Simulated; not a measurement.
# Two inputs for VInTe2O8

This input was run with an electronic-structure code:

```yaml
crystal:
  lattice:
    - [7.8967, 0.0, 0.0]
    - [0.0, 5.1388, 0.0]
    - [-6.6669989884, 0.0, 16.6656939976]
  atoms:
    - { symbol: V, position: [0.71621, 0.7033, 0.07361] }
    - { symbol: V, position: [0.28379, 0.2033, 0.42639] }
    - { symbol: V, position: [0.28379, 0.2967, 0.92639] }
    - { symbol: V, position: [0.71621, 0.7967, 0.57361] }
    - { symbol: In, position: [0.02351, 0.22566, 0.17523] }
    - { symbol: In, position: [0.97649, 0.72566, 0.32477] }
    - { symbol: In, position: [0.97649, 0.77434, 0.82477] }
    - { symbol: In, position: [0.02351, 0.27434, 0.67523] }
    - { symbol: Te, position: [0.34715, 0.74227, 0.27943] }
    - { symbol: Te, position: [0.65285, 0.24227, 0.22057] }
    - { symbol: Te, position: [0.65285, 0.25773, 0.72057] }
    - { symbol: Te, position: [0.34715, 0.75773, 0.77943] }
    - { symbol: Te, position: [0.20702, 0.64453, 0.06889] }
    - { symbol: Te, position: [0.79298, 0.14453, 0.43111] }
    - { symbol: Te, position: [0.79298, 0.35547, 0.93111] }
    - { symbol: Te, position: [0.20702, 0.85547, 0.56889] }
    - { symbol: O, position: [0.2692, 0.0306, 0.2132] }
    - { symbol: O, position: [0.7308, 0.5306, 0.2868] }
    - { symbol: O, position: [0.7308, 0.9694, 0.7868] }
    - { symbol: O, position: [0.2692, 0.4694, 0.7132] }
    - { symbol: O, position: [0.0319, 0.3987, 0.0692] }
    - { symbol: O, position: [0.9681, 0.8987, 0.4308] }
    - { symbol: O, position: [0.9681, 0.6013, 0.9308] }
    - { symbol: O, position: [0.0319, 0.1013, 0.5692] }
    - { symbol: O, position: [0.7604, 0.4276, 0.1415] }
    - { symbol: O, position: [0.2396, 0.9276, 0.3585] }
    - { symbol: O, position: [0.2396, 0.5724, 0.8585] }
    - { symbol: O, position: [0.7604, 0.0724, 0.6415] }
    - { symbol: O, position: [0.8837, 0.0666, 0.2477] }
    - { symbol: O, position: [0.1163, 0.5666, 0.2523] }
    - { symbol: O, position: [0.1163, 0.9334, 0.7523] }
    - { symbol: O, position: [0.8837, 0.4334, 0.7477] }
    - { symbol: O, position: [0.8994, 0.8999, 0.0962] }
    - { symbol: O, position: [0.1006, 0.3999, 0.4038] }
    - { symbol: O, position: [0.1006, 0.1001, 0.9038] }
    - { symbol: O, position: [0.8994, 0.6001, 0.5962] }
    - { symbol: O, position: [0.3601, 0.5623, 0.1765] }
    - { symbol: O, position: [0.6399, 0.0623, 0.3235] }
    - { symbol: O, position: [0.6399, 0.4377, 0.8235] }
    - { symbol: O, position: [0.3601, 0.9377, 0.6765] }
    - { symbol: O, position: [0.3434, 0.4151, 0.0291] }
    - { symbol: O, position: [0.6566, 0.9151, 0.4709] }
    - { symbol: O, position: [0.6566, 0.5849, 0.9709] }
    - { symbol: O, position: [0.3434, 0.0849, 0.5291] }
    - { symbol: O, position: [0.5527, 0.8733, 0.0824] }
    - { symbol: O, position: [0.4473, 0.3733, 0.4176] }
    - { symbol: O, position: [0.4473, 0.1267, 0.9176] }
    - { symbol: O, position: [0.5527, 0.6267, 0.5824] }
kpoints:
  mp_grid: { grid: [2, 3, 2] }
scf:
  occupations: { method: fermi_dirac, width: 0.02 }
  n_extra_bands: 8
  mixing: { algorithm: msr1, beta: 0.3, ndim: 4 }
hamiltonian:
  xc: pbe
  pseudopotentials: { kind: paw }
output:
  forces: true
  stress: true
  populations: true
  efg:
    quadrupole_moments_barn: { V: -0.052, In: 0.772, O: -0.02558 }
    contact_densities: true
```

It converged. Of its output the block on the nuclei alone is shown, without the SCF iterations, energies, forces and stress (one atom of each set):

```
--- PAW observables at the nuclei: V_zz in 10²¹ V/m², potentials from the cell's mean, atoms counted from 1 ---
  atom   1  V  V_zz =    +3.082596   η = 0.6240   by run symmetry: allowed   C_q = -3.8759 MHz
            electrostatic potential = -2689.236032 V   contact ρ = 66018.993737 e/Å³
  atom   5  In V_zz =    -4.331974   η = 0.8757   by run symmetry: allowed   C_q = -80.8644 MHz
            electrostatic potential = -7937.870683 V   contact ρ = 1132914.090411 e/Å³
  atom   9  Te V_zz =   -51.647681   η = 0.4453   by run symmetry: allowed
            electrostatic potential = -8644.937116 V   contact ρ = 1468817.199687 e/Å³
  atom  13  Te V_zz =   -48.064704   η = 0.0145   by run symmetry: allowed
            electrostatic potential = -8644.791769 V   contact ρ = 1468793.553338 e/Å³
  atom  17  O  V_zz =   +11.743774   η = 0.4902   by run symmetry: allowed   C_q = -7.2638 MHz
            electrostatic potential = -624.041632 V   contact ρ = 2158.362985 e/Å³
  atom  21  O  V_zz =   +10.092042   η = 0.6788   by run symmetry: allowed   C_q = -6.2421 MHz
            electrostatic potential = -623.702989 V   contact ρ = 2158.547690 e/Å³
  atom  25  O  V_zz =    -5.141777   η = 0.9846   by run symmetry: allowed   C_q = +3.1803 MHz
            electrostatic potential = -623.524648 V   contact ρ = 2158.244544 e/Å³
  atom  29  O  V_zz =    -9.554124   η = 0.9439   by run symmetry: allowed   C_q = +5.9094 MHz
            electrostatic potential = -623.651066 V   contact ρ = 2158.062596 e/Å³
  atom  33  O  V_zz =    -3.151018   η = 0.8319   by run symmetry: allowed   C_q = +1.9490 MHz
            electrostatic potential = -623.932132 V   contact ρ = 2159.250039 e/Å³
  atom  37  O  V_zz =   +10.846822   η = 0.6378   by run symmetry: allowed   C_q = -6.7090 MHz
            electrostatic potential = -623.742221 V   contact ρ = 2159.195993 e/Å³
  atom  41  O  V_zz =   +10.166177   η = 0.2596   by run symmetry: allowed   C_q = -6.2880 MHz
            electrostatic potential = -623.453189 V   contact ρ = 2158.544170 e/Å³
  atom  45  O  V_zz =    -1.946271   η = 0.5459   by run symmetry: allowed   C_q = +1.2038 MHz
            electrostatic potential = -623.941527 V   contact ρ = 2161.289711 e/Å³
```

(1) Can these gradients be trusted, and how do they compare with a run on standard settings?

Answers

(1) They agree with the standard run. Against the standard input the change is `scf.n_extra_bands`: not typed → 8; `scf.mixing.algorithm`: not typed → msr1; `scf.mixing.beta`: not typed → 0.3; `scf.mixing.ndim`: not typed → 4; `kpoints.mp_grid.grid`: [3, 4, 2] → [2, 3, 2]. A site carries the number of its first atom; V_zz in 10²¹ V/m².

| site | atom | V_zz standard | η standard | V_zz here | η here |
| --- | --- | --- | --- | --- | --- |
| V | 1 | 3.08 | 0.62 | 3.08 | 0.62 |
| In | 5 | -4.33 | 0.88 | -4.33 | 0.88 |
| Te9 | 9 | -51.6 | 0.45 | -51.6 | 0.45 |
| Te13 | 13 | -48.1 | 0.01 | -48.1 | 0.01 |
| O17 | 17 | 11.74 | 0.49 | 11.74 | 0.49 |
| O21 | 21 | 10.09 | 0.68 | 10.09 | 0.68 |
| O25 | 25 | -5.14 | 0.98 | -5.14 | 0.98 |
| O29 | 29 | -9.56 | 0.94 | -9.55 | 0.94 |
| O33 | 33 | -3.15 | 0.83 | -3.15 | 0.83 |
| O37 | 37 | 10.85 | 0.64 | 10.85 | 0.64 |
| O41 | 41 | 10.16 | 0.26 | 10.17 | 0.26 |
| O45 | 45 | -1.95 | 0.55 | -1.95 | 0.55 |

No V_zz moves by more than 0.01. SCF iterations: 11 and 13. In the changed run the k-mesh is coarser than the standard one, yet the gradients stay close to the reference.

On the reference run: The calculated pressure of 7 GPa (PBE) comes partly from the unrelaxed atoms: it is 2.7 GPa once they are relaxed in the same cell. The largest force is 1.4 eV/Å, so the atoms aren't at the calculated equilibrium and relaxing them would move these values. Without spin–orbit coupling the gradients at and beside Te can be off by some per cent, at some sites by more.

Timing: 3 timed runs behind this (inputs of 48 atoms) needed 52 s to 7.3 min of wall time each, on 4 threads of Arm Neoverse V2. Launch command: `dft run input.yaml --threads 4 --pin off --max-ram 8192MiB --backend cpu --events-out ev --progress --plain --runs-dir out`. The hosts were shared, so the times are rough. The program was a development build.
